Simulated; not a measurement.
Crystal: Ti3In.

```xyz
4
Lattice="-2.0443 2.0443 4.3674 2.0443 -2.0443 4.3674 2.0443 2.0443 -4.3674" Properties=species:S:1:pos:R:3 pbc="T T T"
In    0.0000    0.0000    0.0000
Ti    0.0000    0.0000    4.3674
Ti    2.0443    0.0000    2.1837
Ti    0.0000    2.0443    2.1837
```

The cell comes from a database or a generator and needn't be the stable form of this composition.

A run of the program on this cell left the log below. Logs are shortened: lines on timing, memory, paths and dates and some standing lists are left out, and cuts for length are marked.

```text
Warning: RAYON_NUM_THREADS=2 ignored (pool sized by the plan → 2); use --threads N
scf.n_extra_bands = 10 over 25 filled bands (N_el = 49.0): the run solves 35 bands
Engine: dft, x86_64-unknown-linux-gnu
Pseudopotentials: kind: paw
Pseudopotential: In, paw, valence charge 13, recommended cutoff 420 eV (normal), In.paw
Pseudopotential: Ti, paw, valence charge 12, recommended cutoff 420 eV (normal), Ti.paw
Functional definition: PBEsol
  exchange = pbesol_x
  correlation = pbesol_c
Crystal: 4 atoms, lattice volume = 73.006 Å³
Basis set: ecut = 420 eV, 1403 PW (Γ), exchange–correlation on 72×72×72 points (8 copies of the dense FFT grid, shifted against one another)
Bands: 35, of which v1, the nominal top of the filled ones, is band 25 counted from 1 (24 counted from 0)
Symmetry: 16 space group operations
Space group: I4/mmm (ITA 139), of the structure as read, at distance tolerance 4.2e-5 Å
k-points: 75 of 729
Non-local potential: In, projectors of the file, l = 0: 2, l = 1: 2, l = 2: 2, l = 3: 2
Non-local potential: Ti, projectors of the file, l = 0: 3, l = 1: 2, l = 2: 3, l = 3: 1
PAW form: soft (Blöchl's): semilocal exchange-correlation on the pseudo side does not see the compensation charge
PAW frozen core: In, regenerated for the run's functional, and the local potential with it (the file was generated under x = pbe(κ = 0.804, μ = 0.2195149727645171), c = pbe(β = 0.06672455060314922))
PAW frozen core: Ti, regenerated for the run's functional, and the local potential with it (the file was generated under x = pbe(κ = 0.804, μ = 0.2195149727645171), c = pbe(β = 0.06672455060314922))
PAW one-centre angular grid: In, 590 points (default); XC on 64 Gauss nodes
PAW one-centre angular grid: Ti, 590 points (default); XC on 64 Gauss nodes
Initial density: superposition of atomic densities (neutral atoms: chi_scale 0, normalization atom), corrected by the library's trained network
Initial wavefunctions: pseudopotential atomic-orbital guess
Functional: x = pbesol(κ = 0.804, μ = 0.12345679012345678), c = pbesol(β = 0.046)
SCF iter   1: F=—  HF=-12947.762485 eV  |F-HF|=—  |Δ(HF+E_count)|=         —  Δρ=9.81e-3  dr2=8.07e-2  ethr=1.77e-3  ⟨swp⟩=5.6  Hψ=9807  notcnv=0
preconditioner: auto → Kerker (q_TF=auto, 2.553 Å⁻¹)  [metal: Δε(μ)=0.011 eV  Ē_g=8.733 eV  σ=0.050 eV  W_gap=0.06  n_scr=14 (ndim 8)  ℏωp=21.7 eV  f_vac=0.000  D(μ)=3.47/eV (n_scr^D=32)]
SCF iter   2: F=—  HF=-12947.747939 eV  |F-HF|=—  |Δ(HF+E_count)|=   1.45e-2  Δρ=4.22e-3  dr2=1.76e-2  ethr=1.65e-4  ⟨swp⟩=2.0  Hψ=3795  notcnv=0  defer=164
SCF iter   3: F=—  HF=-12947.745121 eV  |F-HF|=—  |Δ(HF+E_count)|=   2.82e-3  Δρ=7.12e-4  dr2=4.69e-4  ethr=3.59e-5  ⟨swp⟩=2.0  Hψ=3496  notcnv=0  defer=164
SCF iter   4: F=—  HF=-12947.745110 eV  |F-HF|=—  |Δ(HF+E_count)|=   1.16e-5  Δρ=1.53e-4  dr2=2.35e-5  ethr=9.58e-7  ⟨swp⟩=2.0  Hψ=2792  notcnv=0  defer=164
SCF iter   5: F=—  HF=-12947.745101 eV  |F-HF|=—  |Δ(HF+E_count)|=   8.39e-6  Δρ=3.10e-5  dr2=1.16e-6  ethr=4.79e-8  ⟨swp⟩=2.0  Hψ=2977  notcnv=0  defer=164
SCF iter   6: F=-12947.745101 eV  HF=-12947.745101 eV  |F-HF|=2.88e-8  |Δ(HF+E_count)|=   2.90e-7  Δρ=7.86e-6  dr2=4.95e-8  ethr=2.04e-10  ⟨swp⟩=8.4  Hψ=10148  notcnv=0
SCF 1 converged in 6 iterations: F = -12947.745101 eV  dr2 = 4.95e-8
  greatest PAW one-centre occupation: 0.999 electrons in one spin orbital (limit 2), on the Ti atom at site 3 (counted from 0), in its partial waves of l = 0
NSCF: frozen V_eff on 156 k-points
SCF converged after 6 iterations
Free energy (F): -12947.745101 eV
Harris-Foulkes:  -12947.745101 eV  (|F-HF|=2.88e-8)
Internal energy: -12947.714207 eV  (E = F + TS)
E sigma→0 (E₀):  -12947.729654 eV
Entropy (-TS):   -0.030894 eV (-7.724 meV/atom)
Fermi energy:    13.099862 eV
--- Per-component energies (eV) ---
  E_band       = -459.186364
  E_kinetic    = 1059.884235
  E_local      = -3375.125415  (includes V_loc(G=0)·N_el)
  E_nonlocal   = 395.976147
  E_hartree    = 1369.369792
  E_xc         = -504.352648
  E_vxc        = -465.462539  (∫ρ·V_xc dr)
  E_paw        = -7150.728764  (= ΣΔE_a)
  E_vpaw       = -813.201778  (= ΣTr[D̂ρ^β])
  E_aug_tail   = 0.000357  (compensation charges beyond the density's cutoff)
  E_ewald      = -4743.391965
  E_core_change = 0.654055  (= ΣΔE_core)
  E_smearing   = -0.030894  (= −TS)
  E_closure    = -0.000000  (closes the sum)
  Σ components = -12947.745101   (vs F -12947.745101, Δ=0.00e0)
--- Forces (eV/Å), atoms counted from 1 ---
  atom   1  In     0.00000000     0.00000000     0.00000000
  atom   2  Ti     0.00000000     0.00000000     0.00000000
  atom   3  Ti     0.00000000    -0.00000000     0.00000000
  atom   4  Ti     0.00000000    -0.00000000     0.00000000
  max |Σ_I F_I| component: 1.39e-17 eV/Å
--- Stress (GPa, compression-positive) ---
       -4.979570       0.000000      -0.000000
        0.000000      -4.979570       0.000000
        0.000000       0.000000      -4.371460
  P = ⅓ Tr σ = -4.7769 GPa (-47.769 kbar)
--- Band table (eV; the first three rows and the last of 75) ---
  k-point 0: bands = ["-43.4701", "-43.3677", "-43.3016", "-19.9544", "-19.8958", "-19.8958", "-19.8404", "-19.8404", "-19.7504", "-19.5490", "-19.5010", "-19.5010", "-0.8482", "-0.8431", "-0.8096", "-0.7890", "-0.7890", "5.0355", "10.9521", "11.0970", "11.9901", "11.9901", "12.2749", "12.8974", "13.4265", "13.4265", "13.5549", "14.6431", "14.8563", "14.8803", "15.5730", "15.5730", "16.1478", "16.9725", "18.4227"]
  k-point 1: bands = ["-43.4670", "-43.3655", "-43.3067", "-19.9486", "-19.9128", "-19.8976", "-19.8447", "-19.7987", "-19.7382", "-19.5514", "-19.5468", "-19.4980", "-0.8439", "-0.8283", "-0.8002", "-0.7935", "-0.7891", "5.2746", "11.0680", "11.1969", "11.5006", "11.8965", "12.4479", "13.0607", "13.1676", "13.2083", "13.5004", "14.6177", "14.8852", "14.9793", "15.4445", "15.9447", "16.0991", "16.6283", "17.4867"]
  k-point 2: bands = ["-43.4597", "-43.3594", "-43.3195", "-19.9485", "-19.9428", "-19.9012", "-19.8436", "-19.7148", "-19.6920", "-19.6617", "-19.5603", "-19.4906", "-0.8435", "-0.8052", "-0.7916", "-0.7908", "-0.7799", "5.9467", "10.4420", "11.4338", "11.6425", "11.7308", "12.6339", "12.6596", "12.8768", "13.3337", "13.4505", "14.5841", "14.6394", "15.1027", "15.2351", "15.5024", "16.3527", "16.9960", "17.1587"]
  k-point 74: bands = ["-43.4487", "-43.3865", "-43.3044", "-19.9666", "-19.9614", "-19.8352", "-19.7549", "-19.7531", "-19.7484", "-19.6827", "-19.5201", "-19.5127", "-0.8544", "-0.8422", "-0.8042", "-0.8025", "-0.7999", "6.3377", "8.6133", "11.0139", "11.7054", "12.2445", "12.2471", "12.6094", "13.4257", "13.6157", "13.9533", "14.8988", "14.9018", "15.1005", "15.3660", "15.7809", "15.9946", "16.1592", "16.1701"]
```

Write the input and the command behind it.

Band structure with PBEsol, no spin polarisation. The files as run (others can give the same):

input.yaml
```yaml
crystal:
  lattice:
    - [-2.04427, 2.04427, 4.367369]
    - [2.04427, -2.04427, 4.367369]
    - [2.04427, 2.04427, -4.367369]
  atoms:
    - { symbol: In, position: [0.0, 0.0, 0.0] }
    - { symbol: Ti, position: [0.5, 0.5, 0.0] }
    - { symbol: Ti, position: [0.25, 0.75, 0.5] }
    - { symbol: Ti, position: [0.75, 0.25, 0.5] }
hamiltonian:
  xc: pbesol
  pseudopotentials: { kind: paw }
kpoints:
  mp_grid: { grid: [9, 9, 9] }
  band_path:
    path:
      - [[0.0, 0.0, 0.0], [0.5, -0.5, 0.0], [0.5, -0.5, 0.1095485771], [0.3047742885, -0.3047742885, 0.3047742885], [0.0, 0.0, 0.0], [0.5, 0.5, -0.5], [0.6952257115, 0.3047742885, -0.3047742885], [0.5, 0.0, 0.0], [0.75, -0.25, -0.25], [0.8904514229, 0.1095485771, -0.5], [0.5, 0.5, -0.5]]
      - [[0.5, -0.5, 0.0], [0.75, -0.25, -0.25]]
    npoints: 14
scf:
  occupations: { method: fermi_dirac, width: 0.05 }
  n_extra_bands: 10
output:
  forces: true
  stress: true
  eigenvalues: true
  fatbands: true
```

Potentials or basis: built-in PAW.
Run with:
```bash
$ dft run input.yaml --threads 2 --pin off --max-ram 5632MiB --backend cpu --events-out ev --progress --plain --runs-dir out
```

Caveat: spin-orbit coupling is left out, which moves the levels of the heavy elements; the PAW data sets come from PBE, with cores solved anew for the run's functional, which leaves a small shift of forces and pressure.

Time and hardware: the PBEsol band structure behind this (4 atoms in its input) took 3.8 s on 2 threads of AMD EPYC 9R45 (Zen 5), with a peak memory of 0.48 GiB. The host was shared with other jobs. The program was a development build.
